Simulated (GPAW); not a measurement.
Crystal: TiP.

```xyz
4
Lattice="4.2339 0.0000 0.0000 -2.1170 3.6667 0.0000 0.0000 0.0000 4.8709" Properties=species:S:1:pos:R:3 pbc="T T T"
Ti    0.0000    2.4444    1.2177
Ti    2.1170    1.2222    3.6532
P     2.1170    1.2222    1.2177
P     0.0000    2.4444    3.6532
```

The cell comes from a database or a generator and needn't be the stable form of this composition.

Base run:

* Program: GPAW 26.7.0
* Functional: PBEsol
* Potentials or basis: PAW data sets generated in the run's folder for this functional
* Cutoff: 600 eV
* Basis: pw
* k mesh: 6 × 6 × 5
* Occupations: fermi-dirac, width 0.05 eV
* Spin: no spin polarisation
* Hubbard terms: Ti d U = 4 eV

Its results: pressure -0.4 GPa.

**Question.** The run is repeated on the same cell with these changes: hubbard terms from Ti d U = 4 eV to Ti d U = 1 eV. What comes out?

**Answer.** Pressure -2.8 GPa.

Caveats: U without spin polarisation on a metal has little footing; the U is typed as a test and isn't derived for this compound.

Not every run made on this cell is shown here.

Cost: of two timed runs behind this (PBEsol+U band structure; inputs of 4 atoms), the shorter took 2.1 min of wall time and the longer 2.2 min, on one thread of Arm Neoverse V2. The hosts were shared with other jobs.
